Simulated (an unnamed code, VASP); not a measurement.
One calculation of BiSe, two programs

Contents of INCAR:

```
PREC     = Accurate       # precision mode
ENCUT    = 520            # plane-wave cutoff, eV
EDIFF    = 1E-8           # SCF threshold, eV
ISMEAR   = -1             # smearing method
SIGMA    = 0.02           # smearing width, eV
LREAL    = False          # projectors in reciprocal space
LASPH    = True           # aspherical terms in the spheres
NELM     = 100            # most SCF steps
ALGO     = Fast           # electronic algorithm
ISIF     = 2              # what is computed and relaxed
LWAVE    = False          # write WAVECAR
LCHARG   = False          # write CHGCAR
GGA      = PS             # functional
LEFG     = True         
NBANDS   = 18             # bands
```

KPOINTS

```
regular mesh
0
Gamma
  7 7 7
```

File POSCAR:

```
BiSe
1.0
    0.0000000000      2.9950000000      2.9950000000
    2.9950000000      0.0000000000      2.9950000000
    2.9950000000      2.9950000000      0.0000000000
Bi Se
1 1
Direct
    0.0000000000      0.0000000000      0.0000000000
    0.5000000000      0.5000000000      0.5000000000
```

Input for the unnamed code:

```yaml
crystal:
  lattice:
    - [0.0, 2.995, 2.995]
    - [2.995, 0.0, 2.995]
    - [2.995, 2.995, 0.0]
  atoms:
    - { symbol: Bi, position: [0.0, 0.0, 0.0] }
    - { symbol: Se, position: [0.5, 0.5, 0.5] }
kpoints:
  mp_grid: { grid: [7, 7, 7] }
  band_path:
    path:
      - [0.0, 0.0, 0.0]
      - [0.5, 0.0, 0.5]
      - [0.625, 0.25, 0.625]
      - [0.375, 0.375, 0.75]
      - [0.0, 0.0, 0.0]
      - [0.5, 0.5, 0.5]
      - [0.5, 0.25, 0.75]
      - [0.5, 0.0, 0.5]
    npoints: 5
scf:
  occupations: { method: fermi_dirac, width: 0.02 }
hamiltonian:
  xc: pbesol
  pseudopotentials: { kind: paw }
output:
  forces: true
  stress: true
  eigenvalues: true
  efg: { contact_densities: true }
```

Alike in both runs: task electric field gradients; functional PBEsol; k mesh 7 × 7 × 7; occupations fermi-dirac, width 0.02 eV; no spin polarisation.

|  | VASP | unnamed code |
| --- | --- | --- |
| version | VASP 6.6.1 | unnamed code |
| potentials or method | VASP PAW PBE potentials, release 64 (Bi_d, Se) | PAW with the unnamed code's default frozen-core files, scalar-relativistic |
| plane-wave cutoff (eV) | 520 | 420 |
| valence electrons in the cell | 21 | 31 |

|  | VASP | unnamed code | unnamed code less VASP |
| --- | --- | --- | --- |
| pressure (GPa) | 2.5 | 2.5 | -0.02 |
| Vzz of the field gradient on the site that differs most (V/Å²) | 0.0 | 0.0 | 0.00 |

The two sets of potentials don't hold the same shells in valence. The unnamed code warned: «gradients_without_spin_orbit».

Caveats: the PAW data sets were made with another functional, which shifts forces and pressure a little (VASP); spin-orbit coupling is left out, which moves the levels of the heavy elements.
